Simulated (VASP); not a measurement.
# NbB2 under changes of volume

One of the cells (9.271 Å³/atom); the others are scaled copies at fixed shape and fractional positions:

```
Nb B
1.0
     3.10644    0.00000    0.00000
    -1.55322    2.69025    0.00000
     0.00000    0.00000    3.32789
Nb B
1 2
Direct
  0.00000 0.00000 0.00000
  0.66667 0.33333 0.50000
  0.33333 0.66667 0.50000
```

| Quantity | Value |
| --- | --- |
| Program | VASP 6.6.1 |
| Functional | PBE |
| Potentials or basis | VASP PAW PBE potentials, release 64 (Nb_sv, B) |
| Cutoff | 520 eV |
| k mesh | 10 × 10 × 8 |
| Occupations | fermi-dirac, width 0.05 eV |
| Spin | no spin polarisation |

| volume (Å³/atom) | energy over the lowest point (meV/atom) | pressure (GPa) |
| --- | --- | --- |
| 8.543 | ? | ? |
| 8.725 | 32.48 | 19.8 |
| 8.907 | 14.07 | 12.6 |
| 9.271 | 0.00 | 0.1 |
| 9.452 | 2.95 | -5.3 |
| 9.634 | 11.73 | -10.2 |

Problem. What does the run at 8.543 Å³/atom give?

Solution. Energy over the lowest point 59.54 meV/atom; pressure 27.8 GPa.

Worked out: A Birch-Murnaghan fit of order 3 (a polynomial in V^(-2/3)) to the other rows has its minimum at 9.28 Å³/atom with B0 = V·E''(V) = 288 GPa and B' = 3.9 at fixed shape and positions, which overstates the stiffness. It gives 59.54 meV/atom at 8.543 Å³/atom, against the run's 59.54, and -dE/dV = 27.9 GPa, against 27.8.

Energies are extrapolated to zero smearing.

Time and hardware: 6 timed runs behind this (PBE equation of state; inputs of 3 atoms) needed 15 to 18 s of wall time each (median 17 s), on one MPI rank of Intel Xeon Platinum 8488C (Sapphire Rapids). Launch command: `mpirun -np 1 vasp_std > vasp.out`. The hosts were shared with other jobs, which can slow a run.
